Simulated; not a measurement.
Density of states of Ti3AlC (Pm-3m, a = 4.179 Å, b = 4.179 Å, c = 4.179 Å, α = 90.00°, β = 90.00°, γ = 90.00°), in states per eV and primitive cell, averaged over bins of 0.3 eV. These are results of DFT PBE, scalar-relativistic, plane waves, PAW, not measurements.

Settings: cutoff 420 eV, Γ-centred mesh 8×8×8 on the computed 5-atom cell, Gaussian smearing of 0.10 eV; no spin polarisation.

The cell is relaxed at this level. The states (both spins) are summed by tetrahedra on a 12×12×12 mesh at the self-consistent density. Energies are bin centres; the table starts no lower than −8 eV and ends at 6 eV, or lower where the solved bands end.

It is a metal at this level.

| E − E_F (eV) | total | Ti 3d | C 2p | Al 3p | Ti 4s | Al 3s |
| --- | --- | --- | --- | --- | --- | --- |
| -6.80 | 0.25 | 0.06 | 0.00 | 0.00 | 0.08 | 0.08 |
| -6.50 | 0.79 | 0.14 | 0.03 | 0.01 | 0.26 | 0.28 |
| -6.20 | 1.77 | 0.18 | 0.16 | 0.05 | 0.56 | 0.70 |
| -5.90 | 1.61 | 0.18 | 0.18 | 0.09 | 0.40 | 0.65 |
| -5.60 | 1.39 | 0.24 | 0.20 | 0.10 | 0.24 | 0.53 |
| -5.30 | 0.90 | 0.26 | 0.21 | 0.05 | 0.10 | 0.23 |
| -5.00 | 1.53 | 0.55 | 0.54 | 0.08 | 0.16 | 0.15 |
| -4.70 | 2.15 | 0.73 | 0.78 | 0.13 | 0.19 | 0.21 |
| -4.40 | 2.27 | 0.77 | 0.84 | 0.16 | 0.18 | 0.19 |
| -4.10 | 2.72 | 0.91 | 1.03 | 0.24 | 0.22 | 0.15 |
| -3.80 | 2.56 | 0.88 | 0.95 | 0.26 | 0.21 | 0.10 |
| -3.50 | 2.17 | 0.79 | 0.94 | 0.13 | 0.11 | 0.07 |
| -3.20 | 2.45 | 0.94 | 1.15 | 0.11 | 0.09 | 0.04 |
| -2.90 | 2.14 | 0.79 | 1.06 | 0.10 | 0.07 | 0.02 |
| -2.60 | 3.97 | 1.60 | 1.41 | 0.57 | 0.19 | 0.05 |
| -2.30 | 3.56 | 1.52 | 0.66 | 1.01 | 0.20 | 0.06 |
| -2.00 | 4.10 | 1.96 | 0.30 | 1.52 | 0.17 | 0.04 |
| -1.70 | 7.64 | 4.36 | 0.23 | 2.67 | 0.13 | 0.03 |
| -1.40 | 3.14 | 2.27 | 0.09 | 0.70 | 0.01 | 0.01 |
| -1.10 | 1.42 | 1.31 | 0.04 | 0.02 | 0.01 | 0.00 |
| -0.80 | 2.15 | 2.00 | 0.05 | 0.01 | 0.02 | 0.00 |
| -0.50 | 2.72 | 2.52 | 0.05 | 0.01 | 0.02 | 0.00 |
| -0.20 | 2.83 | 2.65 | 0.04 | 0.02 | 0.02 | 0.00 |
| 0.10 | 3.31 | 3.06 | 0.04 | 0.05 | 0.06 | 0.00 |
| 0.40 | 6.01 | 5.40 | 0.14 | 0.10 | 0.12 | 0.02 |
| 0.70 | 7.86 | 6.87 | 0.24 | 0.22 | 0.23 | 0.06 |
| 1.00 | 3.48 | 2.93 | 0.08 | 0.15 | 0.23 | 0.02 |
| 1.30 | 5.13 | 4.57 | 0.12 | 0.15 | 0.17 | 0.02 |
| 1.60 | 6.92 | 6.50 | 0.06 | 0.08 | 0.10 | 0.03 |
| 1.90 | 8.82 | 8.22 | 0.04 | 0.12 | 0.08 | 0.09 |
| 2.20 | 1.78 | 1.73 | 0.00 | 0.01 | 0.01 | 0.00 |
| 2.50 | 1.64 | 1.50 | 0.03 | 0.08 | 0.00 | 0.01 |
| 2.80 | 3.46 | 2.93 | 0.12 | 0.20 | 0.02 | 0.13 |

The columns after the total are the main Löwdin projections on the occupied valence shells of the potentials; 3 others are left out. The rest of the total lies in those, in shells that are empty in the free atom, which aren't projected, and between the atoms.

Whether Ti3AlC exists in this form wasn't checked.

Run times: 4 timed runs behind this needed 1.9 to 35 s of wall time each, on 1 to 4 threads of Intel Xeon 6975P-C (Granite Rapids), where recorded. For example: PBE single point, 35 s on one thread. Launch command of the longest: `dft run input.yaml --threads 1 --pin off --max-ram 2560MiB --backend cpu --events-out ev --progress --plain --runs-dir out`. Some hosts were shared with other jobs. The program was a development build.
